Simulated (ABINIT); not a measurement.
# Ca3PbO (Pm-3m) in ABINIT: positron lifetime with PBEsol

Aim: the positron lifetime of Ca3PbO with PBEsol.

All numbers are computed with ABINIT 10.8.3 (patched build); they aren't measurements. Logs are shortened: lines on timing, memory, paths and dates and some standing lists are left out, and cuts for length are marked. The log counts tension as positive stress, the text compression.

### Step 1. The structure

Symmetry: Pm-3m, No. 221, cubic system. Conventional cell: a = 4.847 Å, b = 4.847 Å, c = 4.847 Å, α = 90.00°, β = 90.00°, γ = 90.00°. Pb (site symmetry m-3m) is surrounded by 12 Ca at 3.43 Å. Around Ca (site symmetry 4/mmm) lie 2 O at 2.42 Å. Around O (site symmetry m-3m) lie 6 Ca at 2.42 Å.

### Step 2. Positron lifetime, PBEsol

File run.abi:

```
# Datasets
ndtset 2

# Pseudopotentials
pp_dirpath "./"
pseudos "Pb.GGA_PBE-JTH.xml, Ca.GGA_PBE-JTH.xml, O.GGA_PBE-JTH.xml"

# Structure
acell 9.1595025261 9.1595025261 9.1595025261
rprim
     1.0000000000     0.0000000000     0.0000000000
     0.0000000000     1.0000000000     0.0000000000
     0.0000000000     0.0000000000     1.0000000000
ntypat 3
znucl 82 20 8
natom 5
typat 1 2 2 2 3
xred
            0.0            0.0            0.0
            1/2            1/2            0.0
            1/2            0.0            1/2
            0.0            1/2            1/2
            1/2            1/2            1/2

# Plane-wave basis
ecut 19.0
pawecutdg 38.0

# Exchange and correlation
ixc -116133

# SCF cycle
nstep 80

# Output
iomode 3
prteig 0
prtebands 0
prtwf 0

# Dataset 1: electrons
kptopt1 1
ngkpt1 4 4 4
nshiftk1 1
shiftk1 0.0 0.0 0.0
nband1 30
occopt1 3
tsmear1 0.05 eV
tolvrs1 1.0e-10
prtden1 1

# Dataset 2: positron in the electrons' density
positron2 1
ixcpositron2 31
getden2 1
kptopt2 0
nkpt2 1
kpt2 0.0 0.0 0.0
nband2 1
occopt2 2
occ2 1.0
posocc2 1.0
toldfe2 1.0e-7
nline2 10
nnsclo2 2
optforces2 0
optstress2 0
prtden2 0
```

Potentials or basis: JTH PAW PBE v2.0.

On the command line:

```sh
abinit run.abi > log 2>&1
```

run.abo:

```text
.Version 10.8.3 of ABINIT
 DATASET    1 : space group Pm -3 m (#221); Bravais cP (primitive cubic)
================================================================================
 Values of the parameters that define the memory need for DATASET  1.
     intxc =       0    ionmov =       0      iscf =      17    lmnmax =      18
     lnmax =       6     mgfft =      36  mpssoang =       3    mqgrid =    3001
     natom =       5  nloc_mem =       2    nspden =       1   nspinor =       1
    nsppol =       1      nsym =      48    n1xccc =       1    ntypat =       3
    occopt =       3   xclevel =       2
       mpw =        3060          nfft =       46656          nkpt =          10
 PAW method is used; the additional fine FFT grid is defined by:
   mgfftf=        54    nfftf =    157464
================================================================================
================================================================================

 DATASET    2 : space group Pm -3 m (#221); Bravais cP (primitive cubic)
================================================================================
 Values of the parameters that define the memory need for DATASET  2.
     intxc =       0    ionmov =       0      iscf =      17    lmnmax =      18
     lnmax =       6     mgfft =      36  mpssoang =       3    mqgrid =    3001
     natom =       5  nloc_mem =       2    nspden =       1   nspinor =       1
    nsppol =       1      nsym =      48    n1xccc =       1    ntypat =       3
    occopt =       2   xclevel =       2
       mpw =        1485          nfft =       46656          nkpt =           1
 PAW method is used; the additional fine FFT grid is defined by:
   mgfftf=        54    nfftf =    157464
================================================================================
================================================================================

--------------------------------------------------------------------------------
------------- Echo of variables that govern the present computation ------------
--------------------------------------------------------------------------------
 -outvars: echo values of preprocessed input variables --------
            acell      9.1595025261E+00  9.1595025261E+00  9.1595025261E+00 Bohr
              amu      2.07200000E+02  4.00780000E+01  1.59994000E+01
             ecut      1.90000000E+01 Hartree
           getden1          0
           getden2          1
              ixc     -116133
      ixcpositron1          1
      ixcpositron2         31
           jdtset        1    2
           kptopt1          1
           kptopt2          0
         kptrlatt        4    0    0      0    4    0      0    0    4
          kptrlen1     3.66380101E+01
          kptrlen2     3.00000000E+01
            natom           5
            nband1         30
            nband2          1
           ndtset           2
            ngfft          36      36      36
          ngfftdg          54      54      54
             nkpt1         10
             nkpt2          1
            nline1          4
            nline2         10
           nnsclo1          0
           nnsclo2          2
            nstep          80
             nsym          48
           ntypat           3
           occopt1          3
           occopt2          2
        optforces1          2
        optforces2          0
        optstress1          1
        optstress2          0
        pawecutdg      3.80000000E+01 Hartree
         positron1          0
         positron2          1
           prtden1          1
           prtden2          0
        prtebands           0
           prteig           0
            prtwf           0
           shiftk1     0.00000000E+00  0.00000000E+00  0.00000000E+00
           shiftk2     5.00000000E-01  5.00000000E-01  5.00000000E-01
          spgroup         221
           toldfe1     0.00000000E+00 Hartree
           toldfe2     1.00000000E-07 Hartree
           tolvrs1     1.00000000E-10
           tolvrs2     0.00000000E+00
           tsmear1     1.83746611E-03 Hartree
           tsmear2     1.00000000E-02 Hartree
            typat      1  2  2  2  3
           useylm           1
           xangst      0.0000000000E+00  0.0000000000E+00  0.0000000000E+00
                       2.4234999984E+00  2.4234999984E+00  0.0000000000E+00
                       2.4234999984E+00  0.0000000000E+00  2.4234999984E+00
                       0.0000000000E+00  2.4234999984E+00  2.4234999984E+00
                       2.4234999984E+00  2.4234999984E+00  2.4234999984E+00
            xcart      0.0000000000E+00  0.0000000000E+00  0.0000000000E+00
                       4.5797512631E+00  4.5797512631E+00  0.0000000000E+00
[... 352 lines left out ...]
- [  5.0000E-01,   0.0000E+00,   5.0000E-01, Ca]
- [  0.0000E+00,   5.0000E-01,   5.0000E-01, Ca]
- [  5.0000E-01,   5.0000E-01,   5.0000E-01,  O]
cartesian_forces: null
force_length_stats: {min: null, max: null, mean: null, }
...

 Integrated electronic density in atomic spheres:
 ------------------------------------------------
 Atom  Sphere_radius  Integrated_density
    1        2.40264          0.02346042
    2        1.91415          0.00826210
    3        1.91415          0.00826210
    4        1.91415          0.00826210
    5        1.41465          0.00433591

--------------------------------------------------------------------------------
 Results for electron-positron annihilation:

 # Zero-positron density limit of Arponen and Pajanne fitted by Sterne & Kaiser
   + GGA corrections
   Ref.: P.A. Sterne and J.H. Kaiser, Phys. Rev. B 43, 13892 (1991)
         B. Barbiellini, M.J. Puska, T. Torsti and R.M. Nieminen, Phys. Rev. B 51, 7341 (1995)
 # Enhancement factor of Sterne & Kaiser
   Ref.: P.A. Sterne and J.H. Kaiser, Phys. Rev. B 43, 13892 (1991)

 Positron lifetime                         (ps)   =  2.17118432E+02
 Positron lifetime with IPM for core elec. (ps)   =  2.17730157E+02
 Annihilation rate                         (ns-1) =  4.60578124E+00
 Annihilation rate with IPM for core elec. (ns-1) =  4.59284104E+00

 Annihilation rate core/valence decomposition:
   Core    contribution to ann.rate          (ns-1) =  1.26430594E-01
   Valence contribution to ann.rate          (ns-1) =  4.47935065E+00
   Core    contribution to ann.rate with IPM (ns-1) =  1.09690924E-01
   Valence contribution to ann.rate with IPM (ns-1) =  4.48315011E+00

 Annihilation rate PAW decomposition:
   Plane-wave contribution to ann.rate          (ns-1) =  4.47252450E+00
   Plane-wave valence contribution to ann.rate  (ns-1) =  4.45578649E+00
   On-site core contribution to ann.rate        (ns-1) =  1.09692588E-01
   On-site valence contribution to ann.rate     (ns-1) =  2.35641554E-02
   Plane-wave contribution to ann.rate with IPM (ns-1) =  4.46451321E+00
   Plane-wave core contrb. to ann.rate with IPM (ns-1) =  6.07569515E-03

      (*) IPM=Independent particle Model

================================================================================

 ----iterations are completed or convergence reached----

 Mean square residual over all n,k,spin=   54.408E-19; max=  54.408E-19
 reduced coordinates (array xred) for    5 atoms
       0.000000000000      0.000000000000      0.000000000000
       0.500000000000      0.500000000000      0.000000000000
       0.500000000000      0.000000000000      0.500000000000
       0.000000000000      0.500000000000      0.500000000000
       0.500000000000      0.500000000000      0.500000000000
 rms dE/dt=  0.0000E+00; max dE/dt=  0.0000E+00; dE/dt below (all hartree)
    1       0.000000000000      0.000000000000      0.000000000000
    2       0.000000000000      0.000000000000      0.000000000000
    3       0.000000000000      0.000000000000      0.000000000000
    4       0.000000000000      0.000000000000      0.000000000000
    5       0.000000000000      0.000000000000      0.000000000000

 cartesian coordinates (angstrom) at end:
    1      0.00000000000000     0.00000000000000     0.00000000000000
    2      2.42349999836616     2.42349999836616     0.00000000000000
    3      2.42349999836616     0.00000000000000     2.42349999836616
    4      0.00000000000000     2.42349999836616     2.42349999836616
    5      2.42349999836616     2.42349999836616     2.42349999836616
 length scales=  9.159502526100  9.159502526100  9.159502526100 bohr
              =  4.846999996732  4.846999996732  4.846999996732 angstroms
 Fermi (or HOMO) energy (hartree) =  -0.41391   Average Vxc (hartree)=  -0.29013
 Eigenvalues (hartree) for nkpt=   1  k points:
 kpt#   1, nband=  1, wtk=  1.00000, kpt=  0.0000  0.0000  0.0000 (reduced coord)
  -0.41391

--- !EnergyTerms
iteration_state     : {dtset: 2, }
comment             : Components of total free energy in Hartree
kinetic             :  8.30900764272335E-02
local_psp           : -6.78580857912175E-01
PAW spherical_terms :  1.00903207004826E-03
positronic          : -5.94481749414891E-01
electronic          : -1.88526026962002E+02
electron_positron_interaction:  1.80677492667721E-01
total_energy        : -1.88939831218750E+02
total_energy_eV     : -5.14131472454385E+03
...

--- !EnergyTermsDC
iteration_state     : {dtset: 2, }
comment             : '"Double-counting" decomposition of free energy'
band_energy         : -4.13911291177984E-01
PAW spherical_terms :  0.00000000000000E+00
electron_positron_dc: -1.80675713312175E-01
positronic          : -5.94587004490174E-01
electronic          : -1.88526026962002E+02
electron_positron_interaction:  1.80677492667721E-01
total_energy_dc     : -1.88939936473825E+02
total_energy_dc_eV  : -5.14131758868036E+03
...

== END DATASET(S) ==============================================================
================================================================================

 -outvars: echo values of variables after computation  --------
            acell      9.1595025261E+00  9.1595025261E+00  9.1595025261E+00 Bohr
           etotal1    -1.8852602696E+02
           etotal2    -1.8893993647E+02
            fcart1    -0.0000000000E+00 -0.0000000000E+00 -0.0000000000E+00
                      -0.0000000000E+00 -0.0000000000E+00 -0.0000000000E+00
                      -0.0000000000E+00 -0.0000000000E+00 -0.0000000000E+00
                      -0.0000000000E+00 -0.0000000000E+00 -0.0000000000E+00
                      -0.0000000000E+00 -0.0000000000E+00 -0.0000000000E+00
            fcart2     9.9999999999E+99  9.9999999999E+99  9.9999999999E+99
                       9.9999999999E+99  9.9999999999E+99  9.9999999999E+99
                       9.9999999999E+99  9.9999999999E+99  9.9999999999E+99
                       9.9999999999E+99  9.9999999999E+99  9.9999999999E+99
                       9.9999999999E+99  9.9999999999E+99  9.9999999999E+99
           strten1     7.6218584728E-05  7.6218584728E-05  7.6218584728E-05
                       0.0000000000E+00  0.0000000000E+00  0.0000000000E+00
           strten2     9.9999999999E+99  9.9999999999E+99  9.9999999999E+99
                       9.9999999999E+99  9.9999999999E+99  9.9999999999E+99
           xangst      0.0000000000E+00  0.0000000000E+00  0.0000000000E+00
                       2.4234999984E+00  2.4234999984E+00  0.0000000000E+00
                       2.4234999984E+00  0.0000000000E+00  2.4234999984E+00
                       0.0000000000E+00  2.4234999984E+00  2.4234999984E+00
                       2.4234999984E+00  2.4234999984E+00  2.4234999984E+00
             xred      0.0000000000E+00  0.0000000000E+00  0.0000000000E+00
                       5.0000000000E-01  5.0000000000E-01  0.0000000000E+00
                       5.0000000000E-01  0.0000000000E+00  5.0000000000E-01
                       0.0000000000E+00  5.0000000000E-01  5.0000000000E-01
                       5.0000000000E-01  5.0000000000E-01  5.0000000000E-01
 Calculation completed.
```

Run time: 32 s. Hardware: 1 thread of Intel Xeon 6975P-C (Granite Rapids), shared host; peak memory 0.14 GiB.

What came out:

```yaml
Free_energy: -5130.0545 eV
Band_gap_on_the_k_mesh: none (metal or under the smearing width)
Positron_lifetime_core_in_the_independent-particle_model: 218 ps
Positron_lifetime: 217 ps
```

Caveat: the PAW basis is incomplete for the positron. The run has no spin-orbit coupling, so splittings on Pb are missing.
